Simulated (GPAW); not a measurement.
Here is a GPAW 26.7.0 calculation.

run.py

```python
from ase import Atoms
from ase.dft.bandgap import bandgap
from ase.io import write
from ase.units import GPa
from gpaw import GPAW, PW

atoms = Atoms(['As', 'As', 'Ti', 'Ti'],
              cell=[[3.6801875022, 0.0, 0.0],
                    [-1.8400937511, 3.1871358676, 0.0],
                    [0.0, 0.0, 6.02366704]],
              scaled_positions=[[0.3333333333, 0.6666666667, 0.25],
                                [0.6666666667, 0.3333333333, 0.75],
                                [0.0, 0.0, 0.0],
                                [0.0, 0.0, 0.5]],
              pbc=True)

calc = GPAW(mode=PW(600),
            xc='PBE',
            kpts={'size': (8, 8, 5), 'gamma': True},
            occupations={'name': 'fermi-dirac', 'width': 0.05},
            nbands=33,
            convergence={'density': 1e-05, 'energy': 1e-05},
            maxiter=150,
            txt='gpaw.txt')
atoms.calc = calc
energy = atoms.get_potential_energy()
forces = atoms.get_forces()
stress = atoms.get_stress()
calc.write('gs.gpw')
write('result.traj', atoms)
print(f'Energy: {energy:.6f} eV')
print('Forces (eV/A):')
print(forces.round(4))
print('Stress (GPa):', (stress / GPa).round(3))
print('Fermi level:', round(calc.get_fermi_level(), 4), 'eV')
print(f'Gap: {bandgap(calc)[0]:.4f} eV, direct: {bandgap(calc, direct=True)[0]:.4f} eV')
```

Potentials or basis: GPAW PAW data sets (gpaw-data 1.2.1), pw.

Launch:

```bash
$ OMP_NUM_THREADS=1 python run.py
```

**Question.** What does it give for the band gap on the k mesh?

**Answer.** None (metal or under the smearing width).

**Question.** Predict the pressure.

**Answer.** 1.1 GPa.

Stress tensor (GPa, compression positive):
```
0.47 0.00 0.00
0.00 0.47 0.00
0.00 0.00 2.35
```

Timing: a run of the PBE single point behind this (4 atoms in its input) took 2.9 min (wall time) on one thread of AMD EPYC (Zen 3). The host was shared with other jobs.
